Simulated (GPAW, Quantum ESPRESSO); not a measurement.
## Equation of state of HgF2 under LDA

The structure is cubic, space group Fm-3m (No. 225). Conventional cell: a = 5.540 Å, b = 5.540 Å, c = 5.540 Å, α = 90.00°, β = 90.00°, γ = 90.00°. Hg (site symmetry m-3m) has 8 F at 2.40 Å as nearest neighbours. F (site symmetry -43m) has 4 Hg at 2.40 Å as nearest neighbours.

The cell was scaled at fixed shape and fractions and run with Quantum ESPRESSO, GBRV 1.5 LDA, cutoff 612 eV; LDA, k mesh 8 × 8 × 8 on the cell of 3 atoms, fermi-dirac occupations of 0.05 eV, no spin polarisation, no spin-orbit coupling. Energies are those that the program minimises, any entropy of the smearing included.

| V (Å³/atom) | energy over the lowest row (meV/atom) |
| --- | --- |
| 13.3191 | 2.03 |
| 13.6025 | 0.00 |
| 13.8859 | ? |
| 14.1693 | 8.56 |
| 14.4527 | 18.16 |
| 14.7361 | 30.75 |
| 15.0194 | 45.96 |

Q: Fit the third-order Birch-Murnaghan form, give V0, B0 and B′, and predict the energy left open.

A: With y = (V0/V)^(2/3), E = E0 + (9 V0 B0/16) [(y - 1)³ B′ + (y - 1)² (6 - 4y)]. Least squares through the rows shown give V0 = 13.5861 Å³/atom, E0 = -0.01 meV, B0 = 119.4 GPa (1 eV/Å³ = 160.218 GPa) and B′ = 5.09, with a largest miss of 0.00 meV. At V = 13.8859 the form with these constants gives 2.35 meV; the run gave 2.31 meV an atom. Other set-ups at this level, from all their volumes (Å³/atom, GPa): GPAW, the program's PAW data sets (release 1.2.1) made for this functional: V0 13.608, B0 119.4.

Wall times with 3 atoms in the input: LDA equation of state in Quantum ESPRESSO, 49 s on 2 MPI ranks of Intel Xeon 6975P-C (Granite Rapids). Each time covers all that its run computed. The hosts were shared, so the times are rough. Quantum ESPRESSO was version 7.5.
